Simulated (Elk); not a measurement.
An Elk run on TmBi with settings drawn from a wide range, so not all are converged; totals and levels move with the basis, and no second program has checked them. The calculation used DFT, AM05, all-electron APW+lo, Dirac cores, scalar-relativistic bands in Elk 11.2.3 with local patches. Elk's input is in atomic units.

Command: `OMP_NUM_THREADS=1 elk` The run took 0.02 s on 1 thread of Arm Neoverse V2 (shared host), peak memory 0.04 GiB.

```
tasks
  0
  110
  115
  15
  21

xctype
  30

rgkmax
  7.5

gmaxvr
  18

lmaxapw
  8

lmaxo
  7

lmaxi
  4

nrmtscf
  1

nempty
  6

epspot
  1e-07

epsengy
  1e-05

maxscl
  60

swidth
  0.008

stype
  3

lradstp
  2

mixtype
  1

hmaxvr
  4

nxlo
  1

reducebf
  0.5

spinpol
  .true.

tforce
  .true.

lorbcnd
  .true.

spincore
  .true.

sppath
  './'

avec
  0.00000000000 6.04923638563 6.04923638563
  6.04923638563 0.00000000000 6.04923638563
  6.04923638563 6.04923638563 0.00000000000

atoms
  2
  'Tm.in'
  1
  0.500000000000 0.500000000000 0.500000000000   0.000 0.000 -1.000
  'Bi.in'
  1
  0.000000000000 0.000000000000 0.000000000000   0.000 0.000 0.000

ngridk
  9 9 9

plot1d
  8 30
  0.0000000000 0.0000000000 0.0000000000
  0.5000000000 0.0000000000 0.5000000000
  0.6250000000 0.2500000000 0.6250000000
  0.3750000000 0.3750000000 0.7500000000
  0.0000000000 0.0000000000 0.0000000000
  0.5000000000 0.5000000000 0.5000000000
  0.5000000000 0.2500000000 0.7500000000
  0.5000000000 0.0000000000 0.5000000000
```

Muffin-tin radii in the species files: Tm 2.72, Bi 2.72 bohr.

The cell is the one relaxed in the Materials Project (mp-23234), not relaxed further here; entries there can be hypothetical. The listed cell was then made from it by scaling, straining or moving an atom.

Q: What does the run give?

A: It refused before any iteration.
```
Error(init0): requested spin-polarised run with spin-unpolarised
 exchange-correlation functional
```
